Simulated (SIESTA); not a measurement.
## CuO (Tenorite) under changes of volume

One of the cells (10.135 Å³/atom); the others are scaled copies at fixed shape and fractional positions:

```
Cu O
1.0
     2.34185   -1.71130    0.00000
     2.34185    1.71130    0.00000
    -0.85003    0.00000    5.05787
Cu O
2 2
Cartesian
  0.7459 -0.8557 2.5289
  1.1709 0.8557 0.0000
  1.7043 0.2793 3.7934
  2.1293 -0.2793 1.2645
```

```yaml
Program: SIESTA 5.4.2
Functional: vdW-DF-cx
Potentials_or_basis: PseudoDojo 0.4 standard (PBE files)
Basis: DZP (energy shift 0.003 Ry; two zetas on semicore shells)
Grid_cutoff: 800 Ry
Energy_shift: 0.003 Ry
k_mesh: 10 × 10 × 5
Occupations: fermi-dirac, width 0.05 eV
Spin: no spin polarisation
```

```csv
volume (Å³/atom),energy over the lowest point (meV/atom),pressure (GPa),largest force (eV/Å)
9.527,?,?,?
9.730,12.13,9.1,0.002
9.932,3.48,4.8,0.072
10.135,0.00,0.9,0.138
10.338,1.05,-2.4,0.200
10.540,6.10,-5.4,0.257
10.743,14.80,-8.2,0.307
```

Problem. What does the run at 9.527 Å³/atom give?

Solution. Energy over the lowest point 26.48 meV/atom; pressure 13.8 GPa; largest force 0.081 eV/Å.

Worked out: A Birch-Murnaghan fit of order 3 (a polynomial in V^(-2/3)) to the other rows has its minimum at 10.19 Å³/atom with B0 = V·E''(V) = 175 GPa and B' = 5.1 at fixed shape and positions, which overstates the stiffness. It gives 26.61 meV/atom at 9.527 Å³/atom, against the run's 26.48, and -dE/dV = 13.9 GPa, against 13.8.

Energies are extrapolated to zero smearing.

Caveats: short orbitals over semicore shells can move pressures by several GPa; the potentials were made for another functional, which shifts forces and pressure; the basis of atomic orbitals isn't converged, which shifts pressures, moduli and gaps; the run has no spin polarisation.

Timing: 7 timed runs behind this (vdW-DF-cx single point; inputs of 4 atoms) needed 66 to 72 s of wall time each (median 69 s), on one thread of Arm Neoverse V2. Launch command of the longest: `siesta < CuO.fdf > CuO.out 2>&1`. The hosts were shared with other jobs.
